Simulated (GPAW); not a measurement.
**ScCu in GPAW: convergence with k mesh**

Input of the first run (k mesh 2 × 2 × 2); the others differ in this setting and in those tied to it:

The input run.py:

```python
from ase import Atoms
from ase.dft.bandgap import bandgap
from ase.io import write
from ase.units import GPa
from gpaw import GPAW, PW

atoms = Atoms(['Cu', 'Sc'],
              cell=[[3.256, 0.0, 0.0],
                    [0.0, 3.256, 0.0],
                    [0.0, 0.0, 3.256]],
              scaled_positions=[[0.0, 0.0, 0.0],
                                [0.5, 0.5, 0.5]],
              pbc=True)

calc = GPAW(mode=PW(600),
            xc='LDA',
            kpts={'size': (2, 2, 2), 'gamma': True},
            occupations={'name': 'fermi-dirac', 'width': 0.05},
            nbands=23,
            convergence={'density': 1e-05, 'energy': 1e-05},
            maxiter=100,
            txt='gpaw.txt')
atoms.calc = calc
energy = atoms.get_potential_energy()
forces = atoms.get_forces()
stress = atoms.get_stress()
calc.write('gs.gpw')
write('result.traj', atoms)
print(f'Energy: {energy:.6f} eV')
print('Forces (eV/A):')
print(forces.round(4))
print('Stress (GPa):', (stress / GPa).round(3))
print('Fermi level:', round(calc.get_fermi_level(), 4), 'eV')
print(f'Gap: {bandgap(calc)[0]:.4f} eV, direct: {bandgap(calc, direct=True)[0]:.4f} eV')
```

Potentials or basis: the program's PAW data sets (release 1.2.1) made for this functional, pw.

Launch:

```bash
$ OMP_NUM_THREADS=1 python run.py
```

Hardware: 1 thread of Arm Neoverse V1 (shared host).

```
      k mesh  energy less the tightest run, at zero smearing (meV/atom)  pressure (GPa)  SCF cycles  CPU time (s)  peak memory (GiB)
   2 × 2 × 2                                                     114.55           -7.45          15           4.8               0.14
   3 × 3 × 3                                                     182.58           -7.14          14           4.6               0.14
   4 × 4 × 4                                                      32.67           -7.48          14           7.8               0.14
   5 × 5 × 5                                                     -22.19           -7.70          14           7.8               0.14
   6 × 6 × 6                                                       1.97           -7.32          14            13               0.15
   7 × 7 × 7                                                      10.95           -7.38          14            13               0.15
   9 × 9 × 9                                                      -1.02           -7.44          14            21               0.16
11 × 11 × 11                                                       0.00           -7.50          14            32               0.17
```

Against the tightest run, the pressure stays within 0.1 GPa from 9 × 9 × 9 on. Not settled before the last step: the energy (to 1 meV/atom). Meshes of other sizes hit other points, so gaps and Fermi surfaces needn't settle smoothly. The tightest run that finished is the yardstick and may itself not be fully converged.

Caveat, for the tightest run too: with these Cu and Au data sets, volumes or pressures lay over 1.5 % or 2 GPa off other programs in two to four cells of ten.
